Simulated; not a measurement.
**LaB2C2 (P4_2/mmc): other levels of theory at one geometry**

Aim: keep the cell of LaB2C2 (P4_2/mmc) fixed and change the level of theory, to see how the gap and the pressure move.

Program: an electronic-structure code. Level of theory: DFT at several levels, plane waves, PAW. These are calculated values, not measurements.

1 further run of the same task is left out (it didn't finish).

### 1 The structure to begin with

Symmetry: P4_2/mmc, No. 131, tetragonal system. Conventional cell: a = 3.832 Å, b = 3.832 Å, c = 8.003 Å, α = 90.00°, β = 90.00°, γ = 90.00°. La (site symmetry -4m2) is surrounded by 8 C at 2.86 Å and 8 B at 2.89 Å. B (site symmetry m2m) is surrounded by 2 C at 1.62 Å and 1 B at 1.67 Å. C (site symmetry m2m) has 1 C at 1.43 Å and 2 B at 1.62 Å as nearest neighbours.

As a file:

```cif
data_structure
_symmetry_space_group_name_H-M 'P4_2/mmc'
_symmetry_Int_Tables_number 131
_cell_length_a 3.8321
_cell_length_b 3.8321
_cell_length_c 8.0035
_cell_angle_alpha 90.000
_cell_angle_beta 90.000
_cell_angle_gamma 90.000
_cell_volume 117.53
loop_
_atom_site_label
_atom_site_type_symbol
_atom_site_symmetry_multiplicity
_atom_site_Wyckoff_symbol
_atom_site_fract_x
_atom_site_fract_y
_atom_site_fract_z
_atom_site_occupancy
La1 La 2 e 0.00000 0.00000 0.75000 1
B1 B 4 k 0.50000 0.21747 0.00000 1
C1 C 4 m 0.18595 0.50000 0.00000 1
```

An earlier run at PBE left this cell at 11.753 Å³/atom and 0.01 GPa (6×6×4 mesh), no gap.

Levels to run: PBE+SOC; r²SCAN; PBEsol; LDA. Hardware: 4 threads of Intel Xeon 6975P-C (Granite Rapids), shared host.

### 2 PBE+SOC

File input.yaml:

```yaml
crystal:
  lattice:
    - [3.8320801623, 0.0, 0.0]
    - [0.0, 3.8320801623, 0.0]
    - [0.0, 0.0, 8.0034707603]
  atoms:
    - { symbol: La, position: [0.0, 0.0, 0.75] }
    - { symbol: La, position: [0.0, 0.0, 0.25] }
    - { symbol: B, position: [0.5, 0.2174650595, 0.0] }
    - { symbol: B, position: [0.2174650595, 0.5, 0.5] }
    - { symbol: B, position: [0.5, 0.7825349405, 0.0] }
    - { symbol: B, position: [0.7825349405, 0.5, 0.5] }
    - { symbol: C, position: [0.1859527127, 0.5, 0.0] }
    - { symbol: C, position: [0.5, 0.8140472873, 0.5] }
    - { symbol: C, position: [0.8140472873, 0.5, 0.0] }
    - { symbol: C, position: [0.5, 0.1859527127, 0.5] }
basis:
  ecutwfc: 420
  ecutrho_ratio: 4
kpoints:
  mp_grid: { grid: [6, 6, 4] }
hamiltonian:
  xc: pbe
scf:
  occupations: { method: gaussian, width: 0.05 }
output:
  forces: true
  stress: true
  eigenvalues: true
  populations: true
  hubbard: { sites: [{ species: La, l: f }] }
  dos: { projected: true, de: 0.02 }
  write_density: true
  write_potential: true
  elf: true
  volumetric_format: npy
magnetization:
  noncollinear: true
  spin_orbit: true
```

Started as:

```bash
$ dft run input.yaml --threads 4 --pin off --max-ram 8192MiB --backend cpu --events-out ev --progress --plain --runs-dir out
```

The runs that follow: r²SCAN; PBEsol; LDA.

What does the calculation give? Wanted: for each run, pressure.

The runs gave:

| level | mesh | gap on the mesh (eV) | pressure (GPa) | time |
| --- | --- | --- | --- | --- |
| PBE | 6×6×4 | metal | 0.0 | 5.3 s* |
| LDA | 6×6×4 | metal | -7.4 | 1.5 s |
| PBEsol | 6×6×4 | metal | -3.8 | 1.6 s |
| PBE+SOC | 6×6×4 | metal | 0.0 | 12 s* |
| r²SCAN | 6×6×4 | metal | -0.3 | 3.3 s |

Times are on 4 threads of Intel Xeon 6975P-C (Granite Rapids), shared host. * Includes bands or densities of states.

The pressure runs from -7.4 GPa (LDA) to 0.0 GPa (PBE); a negative pressure means that level wants a smaller cell, a positive one a larger cell. Every level gives a metal. Total energies of different levels have different zeros and can't be compared.
